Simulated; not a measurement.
The cell is the one relaxed in the Materials Project (mp-1066781), not relaxed further here; entries there can be hypothetical.

An input for BrCl: DFT, r2SCAN, all-electron PAW with datasets made for the crystal, scalar-relativistic.

Command: `dft run input.yaml --threads 1 --pin off --max-ram 4096MiB --backend cpu --events-out ev --progress --plain --runs-dir out` The run took 52 s on 1 thread of Intel(R) Xeon(R) 6975P-C (Granite Rapids), on a shared host.

```yaml
crystal:
  lattice:
    - [4.025536, -2.515069, 0.0]
    - [4.025536, 2.515069, 0.0]
    - [0.0, 0.0, 7.821123]
  atoms:
    - { symbol: Br, position: [0.006143, 0.993857, 0.626524] }
    - { symbol: Br, position: [0.993857, 0.006143, 0.126524] }
    - { symbol: Cl, position: [0.717494, 0.282506, 0.373476] }
    - { symbol: Cl, position: [0.282506, 0.717494, 0.873476] }
kpoints:
  mp_grid: { grid: [7, 7, 4] }
  band_path:
    path:
      - [0.0, 0.0, 0.0]
      - [0.5, 0.5, 0.0]
      - [0.6524129056, 0.3475870944, 0.0]
      - [0.3475870944, -0.3475870944, 0.0]
      - [0.0, 0.0, 0.0]
      - [0.0, 0.0, -0.5]
      - [0.3475870944, -0.3475870944, -0.5]
      - [0.6524129056, 0.3475870944, -0.5]
      - [0.5, 0.5, -0.5]
    npoints: 8
scf:
  occupations: { method: fermi_dirac, width: 0.02 }
hamiltonian:
  xc: r2scan
  pseudopotentials: { kind: all_electron, datasets: crystal }
output:
  forces: true
  stress: true
  eigenvalues: true
  efg: { contact_densities: true }
```

Set-up and iterations as logged by the program (the results part is left out, to be predicted):

```
hamiltonian.pseudopotentials.datasets: crystal makes datasets for this crystal and solves the spheres of its atoms anew in each pass: cutoff 280.0 eV, the density's 1960.0 eV; for an error of 0.50 meV an atom under PBE, 2.0 meV for the cell; an energy difference from a run of another recipe may be off by several times the error for the cell, under r2SCAN by more, where some 0.1 meV an atom stays at smaller errors; Cl in spheres of 1.021 Å, 7 of its electrons in bands; Br in spheres of 1.355 Å, 7 of its electrons in bands
Engine: dft
Pseudopotentials: kind: all_electron
Pseudopotential: Br, paw, valence charge 7, recommended cutoff 280 eV (normal), Koelling and Harmon's equation, gaussian nucleus
Pseudopotential: Cl, paw, valence charge 7, recommended cutoff 280 eV (normal), Koelling and Harmon's equation, gaussian nucleus
Functional definition: r2SCAN
  parameter k0 = 0.174
  parameter k1 = 0.065
  parameter a1 = 4.9479
  exchange = r2scan_x(k0 = k0, k1 = k1, a1 = a1)
  correlation = r2scan_c
Crystal: 4 atoms, lattice volume = 158.370 Å³
Basis set: ecut = 280 eV, 1693 PW (Γ), exchange–correlation on 108×108×180 points (27 copies of the dense FFT grid, shifted against one another)
Bands: 18, of which v1, the nominal top of the filled ones, is band 14 counted from 1 (13 counted from 0)
Symmetry: 4 space group operations
Space group: Cmc21 (ITA 36), of the structure as read, at distance tolerance 5.4e-5 Å
k-points: 48 of 196 (time reversal used)
Non-local potential: Br, projectors of the file, l = 0: 2, l = 1: 1
Non-local potential: Cl, projectors of the file, l = 0: 1, l = 1: 1, l = 2: 2
PAW form: soft (Blöchl's): semilocal exchange-correlation on the pseudo side does not see the compensation charge
PAW one-centre angular grid: Br, 302 points (default); XC on its mesh's 1899 points in the sphere
PAW one-centre angular grid: Cl, 302 points (default); XC on its mesh's 1881 points in the sphere
Initial density: superposition of atomic densities (neutral atoms: chi_scale 0, normalization atom)
Initial wavefunctions: pseudopotential atomic-orbital guess
Functional: x = r2scan, c = r2scan; τ floored in thin density (d = 2e-4 eV/Å³)
iter 1 solved again at ethr=4.09e-3 eV; its pass at ethr=1.00e-1 eV (dr2=1.15e0 eV) is discarded
SCF iter   1: F=—  HF=-167000.118532 eV  |F-HF|=—  |Δ(HF+E_count)|=         —  Δρ=3.30e-2  dr2=1.11e0  dr2_τ=2.20e-2  ethr=4.09e-3  ⟨swp⟩=5.9  Hψ=5077  notcnv=0
SCF iter   2: F=—  HF=-166999.879687 eV  |F-HF|=—  |Δ(HF+E_count)|=   2.39e-1  Δρ=1.62e-2  dr2=2.66e-1  dr2_τ=7.46e-4  ethr=3.96e-3  ⟨swp⟩=2.0  Hψ=1728  notcnv=0
iter 3 solved again at ethr=1.69e-5 eV; its pass at ethr=9.48e-4 eV (dr2=4.74e-3 eV) is discarded
SCF iter   3: F=—  HF=-166999.850347 eV  |F-HF|=—  |Δ(HF+E_count)|=   2.93e-2  Δρ=1.83e-3  dr2=4.91e-3  dr2_τ=6.67e-4  ethr=1.69e-5  ⟨swp⟩=4.2  Hψ=4844  notcnv=0  defer=51
SCF iter   4: F=—  HF=-166999.851594 eV  |F-HF|=—  |Δ(HF+E_count)|=   1.25e-3  Δρ=5.59e-4  dr2=5.11e-4  dr2_τ=1.75e-5  ethr=1.69e-5  ⟨swp⟩=2.8  Hψ=1782  notcnv=0  defer=26
SCF iter   5: F=—  HF=-166999.852144 eV  |F-HF|=—  |Δ(HF+E_count)|=   5.51e-4  Δρ=1.84e-4  dr2=6.69e-5  dr2_τ=8.92e-7  ethr=1.82e-6  ⟨swp⟩=3.1  Hψ=2210  notcnv=0  defer=9
SCF iter   6: F=—  HF=-166999.852225 eV  |F-HF|=—  |Δ(HF+E_count)|=   8.10e-5  Δρ=6.36e-5  dr2=1.09e-5  dr2_τ=6.26e-8  ethr=2.39e-7  ⟨swp⟩=2.8  Hψ=1611  notcnv=0  defer=7
SCF iter   7: F=—  HF=-166999.852240 eV  |F-HF|=—  |Δ(HF+E_count)|=   1.49e-5  Δρ=1.36e-5  dr2=4.35e-7  dr2_τ=2.52e-8  ethr=3.89e-8  ⟨swp⟩=3.1  Hψ=2032  notcnv=0  defer=4
SCF iter   8: F=-166999.852241 eV  HF=-166999.852241 eV  |F-HF|=1.14e-7  |Δ(HF+E_count)|=   6.57e-7  Δρ=3.82e-6  dr2=4.34e-8  dr2_τ=6.14e-10  ethr=1.55e-9  ⟨swp⟩=3.1  Hψ=1942  notcnv=0  defer=4
```

(1) What pressure will this run report?

(2) How large will the largest force be?

(3) Is there a band gap?

## Answers

(1) -0.71 GPa (positive in compression).

(2) 0.095 eV/Å.

(3) 2.09 eV, indirect from Y (0.5, 0.5, 0) to the line Γ–Z (0, 0, -0.5).
